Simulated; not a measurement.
CaF₂: stiffness from a series of strains

```yaml
crystal:
  lattice:
    - [0.00000, 2.73125, 2.73125]
    - [2.73125, 0.00000, 2.73125]
    - [2.73125, 2.73125, 0.00000]
  atoms:
    - { symbol: Ca, position: [0.00000, 0.00000, 0.00000] }
    - { symbol: F, position: [0.25000, 0.25000, 0.25000] }
    - { symbol: F, position: [0.75000, 0.75000, 0.75000] }
```

Atom numbers follow the list: Ca1, F2, F3.

The cell comes from COD entry 5000222, which wasn't checked; take it as a given geometry.

These are results of DFT, LDA, all-electron LAPW, scalar-relativistic, not measurements.

Settings: a Γ-centred 10×10×10 k mesh, Fermi–Dirac smearing of 0.03 eV, basis error target 0.5 meV/atom, no spin polarisation.

The strain is applied along the Cartesian axes of the cell as listed (the other components stay zero). Fractional coordinates are held (clamped ions).

σ is the change of stress from the unstrained cell, whose pressure is -6.46 GPa (positive in compression); in σ tension is positive, so slopes are stress–strain coefficients at that pressure.

Only quantities that a quadratic follows smoothly over the whole series are listed; rougher ones are left out.

```csv
εxx = εyy,σzz (GPa),σxx (GPa)
-0.0200,-1.51,-3.98
0.0000,0.00,0.00
0.0100,0.58,1.71
0.0200,1.06,3.26
```

(1) Fit the series and read off the stiffness at zero strain.

(2) One run, at εxx = εyy = -0.0100, is withheld. Predict its row.

Answers

(1) Least-squares fits y = p0 + p1 x + p2 x² to the rows give σzz (GPa): p1 = 64.2, p2 = -560; σxx (GPa): p1 = 181, p2 = -890. So 2 C12 = 64 GPa and C11 + C12 = 181 GPa.

(2) The fits give -0.70, -1.90; the run gave -0.69, -1.89.

Timing: 5 timed runs behind this (inputs of 3 atoms) took 19 to 22 s of wall time each (median 22 s), on one thread of Arm Neoverse V2. Launch command: `dft run input.yaml --threads 1 --pin off --max-ram 4096MiB --backend cpu --events-out ev --progress --plain --runs-dir out`. The hosts were shared with other jobs. The program was a development build.
